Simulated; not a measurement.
# Equation of state of TaC

```
Ta C
1.0
     0.00000    2.23390    2.23390
     2.23390    0.00000    2.23390
     2.23390    2.23390    0.00000
Ta C
1 1
Cartesian
  0.0000 0.0000 0.0000
  2.2339 2.2339 2.2339
```

The cell is the one relaxed in the Materials Project (mp-1086), not relaxed further here; entries there can be hypothetical.

Spin polarisation is left out, and whether a magnetic state lies lower isn't shown here.

No spin–orbit coupling, which matters for the heavy atoms here.

Methods: DFT, r2SCAN, all-electron LAPW, scalar-relativistic; DFT, r2SCAN, PAW with the program's default frozen-core files, scalar-relativistic.

For LAPW: a Γ-centred 13×13×13 k mesh, Fermi–Dirac smearing of 0.05 eV, basis error target 1 meV/atom, no spin polarisation. PAW takes a cutoff of 500 eV at this cell (files made with PBE, cores remade for this functional). The runs share mesh, smearing and spin set-up. Plane-wave (PAW) pressures include the program's estimate of the Pulay term.

The cell above is scaled evenly, with fractional coordinates and shape held.

```tsv
V/V(cell)	V (Å³/atom)	P, LAPW (GPa)	P, PAW (GPa)
0.9500	10.590	17.46	17.71
0.9750	10.869	7.44	7.57
1.0000	11.148	-1.38	-1.34
1.0250	11.427	-9.13	-9.16
1.0500	11.705	-15.94	-16.04
```

Q: What do Birch–Murnaghan fits to the pressures give?

A: LAPW: V0 = 11.10 Å³/atom, B0 = 336 GPa, B0′ = 4.1; PAW: V0 = 11.10 Å³/atom, B0 = 339 GPa, B0′ = 4.2.

PAW's V0 lies 0.02 % from the all-electron value and its B0 1.0 %. Symmetry fixes shape and coordinates here, so this is the relaxed modulus.

Timing: 10 timed runs behind this (inputs of 2 atoms) took 6 to 38 s of wall time each (median 25 s), on one thread (processor not recorded). The program was a development build.
